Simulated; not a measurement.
## Does this entry for CaB2H8 lie near equilibrium?

The cell is a computed structure from the Materials Project (it need not be an observed phase), taken as it stands.

```cif
data_CaB2H8
_symmetry_space_group_name_H-M 'P4_2'
_symmetry_Int_Tables_number 77
_cell_length_a 6.8060
_cell_length_b 6.8060
_cell_length_c 4.3613
_cell_angle_alpha 90.000
_cell_angle_beta 90.000
_cell_angle_gamma 90.000
loop_
_atom_site_label
_atom_site_type_symbol
_atom_site_symmetry_multiplicity
_atom_site_Wyckoff_symbol
_atom_site_fract_x
_atom_site_fract_y
_atom_site_fract_z
Ca Ca 2 c 0.5000 0.0000 0.0172
B B 4 d 0.2135 0.3117 0.0233
H7 H 4 d 0.1664 0.4855 0.0241
H9 H 4 d 0.3917 0.3184 0.0564
H11 H 4 d 0.1342 0.2200 0.2313
H13 H 4 d 0.2330 0.8308 0.2803
```

One atom of each set is listed.

Method: Kohn–Sham DFT, PBE, plane waves and PAW, scalar-relativistic, 420 eV cutoff, Γ-centred 4×4×7 k-points, Fermi–Dirac smearing 0.02 eV.

Question: Do the atoms and the cell lie near the calculated equilibrium?

Answer: Yes. The largest force is 0.060 eV/Å, on atom 6 (B: 4 H at 1.22–1.23 Å), and the pressure is 0.1 GPa.

Run time: the run behind this (22 atoms in its input) took 32 s (wall time) on one thread of Arm Neoverse V2. The command was `dft run input.yaml --threads 1 --pin off --max-ram 2560MiB --backend cpu --events-out ev --progress --plain --runs-dir out`. The host was shared with other jobs. The program was a development build.
